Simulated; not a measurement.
Crystal: EuAl4.

```xyz
5
Lattice="-2.1679 2.1679 5.5960 2.1679 -2.1679 5.5960 2.1679 2.1679 -5.5960" Properties=species:S:1:pos:R:3 pbc="T T T"
Eu    0.0000    0.0000    0.0000
Al    0.0000    0.0000    4.3176
Al    0.0000    0.0000    6.8743
Al    2.1679    0.0000    2.7980
Al    0.0000    2.1679    2.7980
```

The cell is a database's computed one.

Base run:

```yaml
Program: an electronic-structure code
Functional: LDA
Potentials_or_basis: built-in PAW
Cutoff: "420 eV (not typed: the program's choice for these potentials)"
k_mesh: 9 × 9 × 9
Occupations: fermi-dirac, width 0.05 eV
Spin: collinear spin, ferromagnetic start
Starting_moments: "[7.0, 0.0, 0.0, 0.0, 0.0] μB"
```

Its results: band gap on the k mesh none (metal or under the smearing width); pressure -3.4 GPa; net moment 6.94 μB per cell; site moments Eu +6.76; Al -0.01 μB; largest force 0.122 eV/Å.

Q: The run is repeated on the same cell with these changes: functional from LDA to PBEsol. What comes out?

A: Band gap on the k mesh none (metal or under the smearing width); pressure -1.6 GPa; net moment 6.95 μB per cell; site moments Eu +6.76; Al -0.01 μB; largest force 0.149 eV/Å.

PBEsol binds less tightly than LDA, so the same cell stands under more pressure.

Caveats: spin-orbit coupling is left out, which moves the levels of the heavy elements; without U or exact exchange the f levels are misplaced, which can close gaps and shift moments and volumes; the PAW data sets come from PBE, with cores solved anew for the run's functional, which leaves a small shift of forces and pressure.

Of two timed runs behind this (inputs of 5 atoms), the shorter took 49 s of wall time and the longer 53 s, on 2 threads of Arm Neoverse V2. Launch command: `dft run input.yaml --threads 2 --pin off --max-ram 5632MiB --backend cpu --events-out ev --progress --plain --runs-dir out`. The hosts were shared with other jobs. The program was a development build.
